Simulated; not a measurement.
# HgPd: a single-point run

The task is a single-point run on HgPd. The structure is shown as the input types it.

Computed with an electronic-structure code (DFT, r2SCAN, all-electron LAPW, scalar-relativistic, unless a step's input says otherwise).

**1. The system as given**

Symmetry: P4/mmm, No. 123, tetragonal system. The conventional cell has a = 2.999 Å, b = 2.999 Å, c = 3.698 Å, α = 90.00°, β = 90.00°, γ = 90.00°. Hg (site symmetry 4/mmm) is surrounded by 8 Pd at 2.81 Å and 4 Hg at 3.00 Å. Around Pd (site symmetry 4/mmm) lie 8 Hg at 2.81 Å and 4 Pd at 3.00 Å.

As a file:

```
CELL_PARAMETERS angstrom
2.99943 0.00000 0.00000
0.00000 2.99943 0.00000
0.00000 0.00000 3.69837
ATOMIC_POSITIONS crystal
Hg 0.00000 0.00000 0.00000
Pd 0.50000 0.50000 0.50000
```

**2. Running it**

Contents of input.yaml:

```yaml
crystal:
  lattice:
    - [2.9994286073, 0.0, 0.0]
    - [0.0, 2.9994286073, 0.0]
    - [0.0, 0.0, 3.6983680756]
  atoms:
    - { symbol: Hg, position: [0.0, 0.0, 0.0] }
    - { symbol: Pd, position: [0.5, 0.5, 0.5] }
kpoints:
  mp_grid: { grid: [12, 12, 10] }
scf:
  occupations: { method: fixed }
  max_iter: 50
hamiltonian:
  xc: r2scan
  pseudopotentials: { kind: all_electron, lapw: { basis_error: 0.0005 } }
output:
  forces: true
  stress: true
  eigenvalues: true
```

The run is started by

```
> dft run input.yaml --threads 1 --pin off --max-ram 2048MiB --backend cpu --events-out ev --progress --plain --runs-dir out
```

What happens when this is run?

The program finished normally, with warnings (band overlap at count, metallic iterate, unresolved pair at count). Its log warns: «a fill by count may have filled part of one level: at k-index 163 the highest filled band, 23.814011 eV, and the lowest empty band, 23.814011 eV ...»

Look at the input: scf.occupations.method is fixed; scf.occupations.width is missing. The risk: fixed occupations where they can't hold. The run converged, but that does not make its result sound.

The test: set scf.occupations.method to fermi_dirac and scf.occupations.width to 0.08.

Timing: of two timed runs behind this (inputs of 2 atoms), the shorter took 54 s of wall time and the longer 65 s, on one thread of Intel Xeon 6975P-C (Granite Rapids). The hosts were shared, so the times are rough. The program was a development build.
